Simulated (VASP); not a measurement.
# GeAs (I4mm) in VASP: a series of runs, part 2 of 2

VASP 6.6.1. The steps go on from the part before.

### 3 Single point, r2SCAN

POSCAR

```
GeAs
1.0
   -1.8665950000      1.8665950000      3.0290370000
    1.8665950000     -1.8665950000      3.0290370000
    1.8665950000      1.8665950000     -3.0290370000
As Ge
1 1
Direct
    0.4249467064      0.4112448973      0.0026647524
    1.0101642936      0.9963241027      0.0026832476
```

INCAR.step1

```
PREC     = Accurate       # precision mode
ENCUT    = 520            # plane-wave cutoff, eV
ISMEAR   = -1             # smearing method
SIGMA    = 0.1            # smearing width, eV
LREAL    = F              # projectors in reciprocal space
LASPH    = T              # aspherical terms in the spheres
NELM     = 100            # most SCF steps
NBANDS   = 16             # bands
GGA      = PE             # functional
ALGO     = Normal         # electronic algorithm
EDIFF    = 1E-4           # SCF threshold, eV
LWAVE    = T              # write WAVECAR
LCHARG   = F              # write CHGCAR
```

INCAR.step2

```
PREC     = Accurate       # precision mode
ENCUT    = 520            # plane-wave cutoff, eV
EDIFF    = 1E-7           # SCF threshold, eV
ISMEAR   = -1             # smearing method
SIGMA    = 0.1            # smearing width, eV
LREAL    = F              # projectors in reciprocal space
LASPH    = T              # aspherical terms in the spheres
NELM     = 100            # most SCF steps
ALGO     = Normal         # electronic algorithm
ISIF     = 2              # what is computed and relaxed
LWAVE    = F              # write WAVECAR
LCHARG   = T              # write CHGCAR
METAGGA  = R2SCAN         # meta-GGA
LMIXTAU  = T            
LELF     = T              # ELF
LVHAR    = T            
NBANDS   = 16             # bands
ISTART   = 1
```

KPOINTS

```
regular mesh
0
Gamma
  8 8 8
```

Potentials or basis: VASP PAW PBE potentials, release 64 (As, Ge_d).

Command:

```bash
cat potpaw_PBE.64/As/POTCAR potpaw_PBE.64/Ge_d/POTCAR > POTCAR
cp INCAR.step1 INCAR
mpirun -np 1 vasp_std > vasp.out
cp INCAR.step2 INCAR
mpirun -np 1 vasp_std > vasp.out
```

OUTCAR:

```text
PREC = Accurate
   ENCUT = 520
   EDIFF = 1E-7
   ISMEAR = -1
   LREAL = F
   LASPH = T
   NELM = 100
   ISIF = 2
   METAGGA = R2SCAN
   ISTART = 1

 ion  position               nearest neighbor table
   1  0.425  0.411  0.003-   2 2.51   2 2.69   2 2.69   2 2.69   2 2.69
   2  0.010  0.996  0.003-   1 2.51   1 2.69   1 2.69   1 2.69   1 2.69

  LATTYP: Found a body centered tetragonal cell.
 ALAT       =     3.7331900000
 C/A-ratio  =     1.6227606953

  Lattice vectors:

 A1 = (  -1.8665950000,   1.8665950000,   3.0290370000)
 A2 = (   1.8665950000,  -1.8665950000,   3.0290370000)
 A3 = (   1.8665950000,   1.8665950000,  -3.0290370000)

Analysis of symmetry for initial positions (statically):
=====================================================================
 Subroutine PRICEL returns:
 Original cell was already a primitive cell.

 Routine SETGRP: Setting up the symmetry group for a
 body centered tetragonal supercell.

 Subroutine GETGRP returns: Found  1 space group operations
 (whereof  1 operations were pure point group operations)
 out of a pool of 16 trial point group operations.

The static configuration has the point symmetry C_1 .

Analysis of symmetry for dynamics (positions and initial velocities):
=====================================================================
 Subroutine PRICEL returns:
 Original cell was already a primitive cell.

 Routine SETGRP: Setting up the symmetry group for a
 body centered tetragonal supercell.

 Subroutine GETGRP returns: Found  1 space group operations
 (whereof  1 operations were pure point group operations)
 out of a pool of 16 trial point group operations.

The dynamic configuration has the point symmetry C_1 .

 Subroutine INISYM returns: Found  1 space group operations
 (whereof  1 operations are pure point group operations),
 and found     1 'primitive' translations

----------------------------------------------------------------------------------------

                                     Primitive cell

  volume of cell :      42.2148

  direct lattice vectors                    reciprocal lattice vectors
    -1.866595000  1.866595000  3.029037000     0.000000000  0.267867427  0.165068964
     1.866595000 -1.866595000  3.029037000     0.267867427  0.000000000  0.165068964
     1.866595000  1.866595000 -3.029037000     0.267867427  0.267867427  0.000000000

  length of vectors
     4.017887372  4.017887372  4.017887372     0.314643801  0.314643801  0.378821748

  position of ions in fractional coordinates (direct lattice)
     0.424946706  0.411244897  0.002664752
     0.010164294  0.996324103  0.002683248

  ion indices of the primitive-cell ions
   primitive index   ion index
                 1           1
                 2           2

----------------------------------------------------------------------------------------

 KPOINTS: regular mesh

Automatic generation of k-mesh.
 Grid dimensions read from file:
 generate k-points for:    8    8    8

 Generating k-lattice:

  Cartesian coordinates                     Fractional coordinates (reciprocal lattice)
     0.000000000  0.033483428  0.020633621     0.125000000  0.000000000  0.000000000
     0.033483428  0.000000000  0.020633621     0.000000000  0.125000000  0.000000000
     0.033483428  0.033483428  0.000000000     0.000000000  0.000000000  0.125000000

  Length of vectors
     0.039330475  0.039330475  0.047352719

  Shift w.r.t. Gamma in fractional coordinates (k-lattice)
     0.000000000  0.000000000  0.000000000

 Subroutine IBZKPT returns following result:
 ===========================================

 Found    260 irreducible k-points:

 Following reciprocal coordinates:
            Coordinates               Weight
  0.000000  0.000000  0.000000      1.000000
  0.125000  0.000000  0.000000      2.000000
  0.000000  0.125000  0.000000      2.000000
  0.000000  0.125000 -0.125000      2.000000
  0.125000  0.000000 -0.125000      2.000000
  0.250000  0.000000  0.000000      2.000000
[... 16 lines left out ...]
  0.000000  0.375000 -0.125000      2.000000
  0.125000  0.250000 -0.375000      2.000000
 [... further k-points ...]
   k-points           NKPTS =    260   k-points in BZ     NKDIM =    260   number of bands    NBANDS=     16
   number of dos      NEDOS =    301   number of ions     NIONS =      2
   total plane-waves  NPLWV =  27000
   dimension x,y,z NGX =    30 NGY =   30 NGZ =   30
   dimension x,y,z NGXF=    60 NGYF=   60 NGZF=   60
   ions per type =               1   1
   NGX,Y,Z   is equivalent  to a cutoff of  12.41, 12.41, 12.41 a.u.
   NGXF,Y,Z  is equivalent  to a cutoff of  24.83, 24.83, 24.83 a.u.
 SYSTEM =  unknown system
   PREC   = accura    normal or accurate (medium, high low for compatibility)
   ISTART =      1    job   : 0-new  1-cont  2-samecut
   ICHARG =      0    charge: 1-file 2-atom 10-const
   ISPIN  =      1    spin polarized calculation?
   LNONCOLLINEAR =      F non collinear calculations
   LSORBIT =      F    spin-orbit coupling
   LASPH  =      T    aspherical Exc in radial PAW
   ENCUT  =  520.0 eV  38.22 Ry    6.18 a.u.   7.47  7.47  7.47*2*pi/ulx,y,z
   NELM   =    100;   NELMIN=  2; NELMDL=  0     # of ELM steps
   EDIFF  = 0.1E-06   stopping-criterion for ELM
   LREAL  =      F    real-space projection
   EDIFFG = 0.1E-05   stopping-criterion for IOM
   NSW    =      0    number of steps for IOM
   IBRION =     -1    ionic relax: 0-MD 1-quasi-New 2-CG
   NFREE  =      0    steps in history (QN), initial steepest desc. (CG)
   ISIF   =      2    stress and relaxation
   ISYM   =      2    0-nonsym 1-usesym 2-fastsym
   POTIM  = 0.5000    time-step for ionic-motion
   TEBEG  =    0.0;   TEEND  =   0.0 temperature during run
   PSTRESS=    0.0 pullay stress
   NELECT =      19.0000    total number of electrons
   NUPDOWN=      -1.0000    fix difference up-down
   EMIN   =  10.00;   EMAX   =-10.00  energy-range for DOS
   EFERMI =   0.00;   METHOD = LEGACY
   ISMEAR =    -1;   SIGMA  =   0.10  broadening in eV -4-tet -1-fermi 0-gaus
   EFERMI_NEDOS =   21; number of points for ismear=-14 and -15
   IALGO  =     38    algorithm
   IMIX   =      4    mixing-type and parameters
     AMIX     =   0.40;   BMIX     =  1.00
     AMIX_MAG =   1.60;   BMIX_MAG =  1.00
  volume/ion in A,a.u.               =      21.11       142.44
  Fermi-wavevector in a.u.,A,eV,Ry     =   1.254598  2.370846 21.415775  1.574015
  Thomas-Fermi vector in A             =   2.388395
   LORBIT       =      0    0 simple, 1 ext, 2 COOP (PROOUT), +10 PAW based schemes
   METAGGA = R2SCAN    functional components
   LHFCALC =     F    Hartree Fock is set to
   AEXX    =    0.0000 exact exchange contribution
   IVDW    =     0    specifies the selected vdW correction
   LEPSILON=     F    determine dielectric tensor
   LRPA    =     F    only Hartree local field effects (RPA)
 non-spin polarized calculation
  energy-cutoff  :      520.00
  volume of cell :       42.21
 maximum number of plane-waves:      1159
 NGX is ok and might be reduce to    30
   NGX = 15   NGY = 15   NGZ = 15

 number of electron      19.0000006 magnetization

 Free energy of the ion-electron system (eV)
  ---------------------------------------------------
  ext. energy  EPLUGINS =         0.00000000
  ---------------------------------------------------
  free energy    TOTEN  =       -28.39069495 eV

  energy without entropy =      -28.36755630  energy(sigma->0) =      -28.37912562

 E-fermi :   5.2018     XC(G=0): -10.9879

 val. band max:        5.1545449536   @ k =   0.2500  -0.1250   0.1250
 cond. band min:       5.2370998045   @ k =   0.5000   0.0000  -0.2500
 fundamental gap:      0.0825548509
 Fermi energy:         5.2017544113

 k-point     1 :       0.0000    0.0000    0.0000
  band No.  band energies     occupation
      1     -20.2554      2.00000
      2     -20.2490      2.00000
      3     -20.2481      2.00000
      4     -20.2321      2.00000
      5     -20.2321      2.00000
      6      -9.1552      2.00000
[... 8 lines left out ...]
     15      13.6469      0.00000
     16      14.7337      0.00000
[... 419 lines left out ...]
 k-point    24 :       0.1250    0.2500   -0.3750
  band No.  band energies     occupation
      1     -20.2596      2.00000
      2     -20.2497      2.00000
      3     -20.2428      2.00000
      4     -20.2311      2.00000
      5     -20.2292      2.00000
      6      -7.9258      2.00000
[... 8 lines left out ...]
     15      14.4393      0.00000
     16      16.0573      0.00000

 [... further k-points ...]
[... 5 lines left out ...]
  --------------------------------------------------------------------------------------
  -------------------------------------------------------------------------------------
  Total       -0.5668843     -0.5662589     -0.4896957      0.0000087      0.0010091     -0.0024943
  in kB      -21.5149461    -21.4912092    -18.5854097      0.0003294      0.0382994     -0.0946648
  external PRESSURE =     -20.5305217 kB  Pullay stress =       0.0000000 kB

 VOLUME and BASIS-vectors are now :
 -----------------------------------------------------------------------------
  energy-cutoff  :      520.00
  volume of cell :       42.21
      direct lattice vectors                 reciprocal lattice vectors
    -1.866595000  1.866595000  3.029037000     0.000000000  0.267867427  0.165068964
     1.866595000 -1.866595000  3.029037000     0.267867427  0.000000000  0.165068964
     1.866595000  1.866595000 -3.029037000     0.267867427  0.267867427  0.000000000

 POSITION                                       TOTAL-FORCE (eV/Angst)
 -----------------------------------------------------------------------------------
     -0.02060      0.03055      2.52478        -0.001359      0.000774     -0.002580
      1.84577     -1.83575      3.04056         0.001359     -0.000774      0.002580
 -----------------------------------------------------------------------------------
    total drift:                                0.001413      0.000015     -0.000029

  FREE ENERGIE OF THE ION-ELECTRON SYSTEM (eV)
  ---------------------------------------------------
  free  energy   TOTEN  =       -28.3906949476 eV

  energy  without entropy=      -28.3675563000  energy(sigma->0) =      -28.37912562
```

Run time: 4.4 min. Hardware: 1 thread of Intel Xeon 6975P-C (Granite Rapids), shared host; peak memory 0.31 GiB.

Results:

- Free energy: -28.3907 eV
- Pressure: -2.1 GPa
- Largest force: 0.003 eV/Å
- Band gap on the k mesh: none (metal or under the smearing width)

Forces on the atoms (eV/Å):
```
As  -0.001  0.001 -0.003
Ge   0.001 -0.001  0.003
```

Stress tensor (GPa, compression positive):
```
-2.15  0.00 -0.01
 0.00 -2.15  0.00
-0.01  0.00 -1.86
```

Levels at points of the mesh, in eV from the Fermi level:
```csv
k point,band 7,band 8,band 9,band 10,band 11,band 12
"(0.00, 0.00, 0.00)",-2.78,-1.23,-1.23,-0.88,3.34,4.69
"(0.50, 0.00, 0.00)",-9.50,-2.30,-0.26,0.65,1.69,2.78
"(0.00, 0.50, 0.00)",-9.51,-2.30,-0.26,0.65,1.70,2.78
"(0.00, 0.50, 0.50)",-9.51,-2.30,-0.26,0.65,1.70,2.78
"(0.50, 0.00, 0.50)",-9.50,-2.30,-0.26,0.65,1.69,2.78
"(0.50, 0.50, 0.00)",-7.04,-6.19,-4.18,-2.79,2.15,6.42
"(0.00, 0.00, 0.50)",-7.04,-6.19,-4.18,-2.79,2.15,6.42
"(0.50, 0.50, 0.50)",-8.26,-3.37,-3.07,-3.07,3.79,8.51
```

Caveat: the PAW data sets were made with another functional, which shifts forces and pressure a little.
